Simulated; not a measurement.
**VN: equation of state**

An exercise on one series of results from a longer session: the logs are not shown, and one member is left open.

Program: an electronic-structure code. Level of theory: DFT PBEsol, scalar-relativistic. These are calculated values, not measurements.

## The structure to begin with

Symmetry: Fm-3m, No. 225, cubic system. The conventional cell has a = 4.128 Å, b = 4.128 Å, c = 4.128 Å, α = 90.00°, β = 90.00°, γ = 90.00°. Around V (site symmetry m-3m) lie 6 N at 2.06 Å. Around N (site symmetry m-3m) lie 6 V at 2.06 Å.

Structure file:

```
CELL_PARAMETERS angstrom
0.00000 2.06400 2.06400
2.06400 0.00000 2.06400
2.06400 2.06400 0.00000
ATOMIC_POSITIONS crystal
V 0.00000 0.00000 0.00000
N 0.50000 0.50000 0.50000
```

Atoms are numbered in the order of the input: V1, N2.

The first run:

The input, input.yaml:

```yaml
crystal:
  lattice:
    - [0.0, 2.0361046886, 2.0361046886]
    - [2.0361046886, 0.0, 2.0361046886]
    - [2.0361046886, 2.0361046886, 0.0]
  atoms:
    - { symbol: V, position: [0.0, 0.0, 0.0], spin: 1.5 }
    - { symbol: "N", position: [0.5, 0.5, 0.5] }
magnetization:
  spin_polarized: true
kpoints:
  mp_grid: { grid: [14, 14, 14] }
  band_path:
    path:
      - [0.0, 0.0, 0.0]
      - [0.5, 0.0, 0.5]
      - [0.625, 0.25, 0.625]
      - [0.375, 0.375, 0.75]
      - [0.0, 0.0, 0.0]
      - [0.5, 0.5, 0.5]
      - [0.5, 0.25, 0.75]
      - [0.5, 0.0, 0.5]
    npoints: 5
scf:
  occupations: { method: fermi_dirac, width: 0.08 }
hamiltonian:
  xc: pbesol
  pseudopotentials: { kind: all_electron, lapw: { basis_error: 0.001 } }
output:
  forces: true
  stress: true
  eigenvalues: true
```

Launch:

```bash
> dft run input.yaml --threads 1 --pin off --max-ram 3072MiB --backend cpu --events-out ev --progress --plain --runs-dir out
```

Steps of the session up to this table: Volume × 0.96, LAPW; Volume × 0.96, PAW; Volume × 0.96, crystal datasets; Volume × 0.99, LAPW; Volume × 0.99, PAW; Volume × 0.99, crystal datasets; Volume × 1.02, LAPW; Volume × 1.02, PAW; Volume × 1.02, crystal datasets; Volume × 1.06, LAPW; Volume × 1.06, PAW; Volume × 1.06, crystal datasets.

One table of the session follows, with a row left open; its other results are not shown here.

It belongs to the step «The equation of state». 

| method | volume (Å³/atom) | pressure (GPa) |
| --- | --- | --- |
| LAPW | 8.441 | 0.35 |
| LAPW | 8.705 | ? |
| LAPW | 8.969 | -17.98 |
| LAPW | 9.320 | -27.21 |
| PAW | 8.441 | 0.44 |
| PAW | 8.705 | -9.48 |
| PAW | 8.969 | -17.88 |
| PAW | 9.320 | -27.10 |
| crystal datasets | 8.441 | 0.35 |
| crystal datasets | 8.705 | -9.58 |
| crystal datasets | 8.969 | -17.98 |
| crystal datasets | 9.320 | -27.21 |

Estimate the missing values for LAPW, 8.705.

**Answer.** pressure (GPa): -9.57. In the column «pressure (GPa)» it lies between crystal datasets, 8.705 (-9.58) and PAW, 8.705 (-9.48).

Caveats from the session: Warnings in the runs' records: seeded moment not kept, crystal datasets made.

Run times: 12 timed runs behind this (inputs of 2 atoms) took 5.8 to 37 s of wall time each (median 24 s), on one thread of Arm Neoverse V2. The hosts were shared, so the times are rough. The program was a development build.
